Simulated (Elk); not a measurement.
**AlN in Elk: the effect of functional**

Crystal: AlN.

```
Al N
1.0
     0.00000    2.18399    2.18399
     2.18399    0.00000    2.18399
     2.18399    2.18399    0.00000
Al N
1 1
Cartesian
  0.0000 0.0000 0.0000
  1.0920 1.0920 1.0920
```

Measurements of this composition are mostly on another form, of space group No. 186.

Alike in all runs:

```yaml
Program: Elk 11.2.3 (patched build)
Task: band structure
Potentials_or_basis: APW+lo
rgkmax: 8
k_mesh: 10 × 10 × 10
Occupations: fermi-dirac, width 0.05 eV
Spin: no spin polarisation
```

Problem. One run gave: gap on the mesh 4.84 eV. Which functional did it use?
A. LDA
B. PBEsol
C. TB-mBJ

Solution. C.

```tsv
functional	gap on the mesh (eV)
PBEsol	3.19
LDA	3.24
TB-mBJ	4.84
```

Caveats: this is a model potential without an energy functional, so only levels have meaning (some runs).

A k mesh can miss the band edges.

Not every run made on this cell is shown here.

Wall time of the runs with 2 atoms in the input: LDA band structure, 40 s; PBEsol band structure, 44 s; TB-mBJ band structure, 2.1 min. They ran on 4 threads of AMD EPYC 7R43 (Zen 3). This isn't a like-for-like benchmark. The hosts were shared with other jobs, which can slow a run.
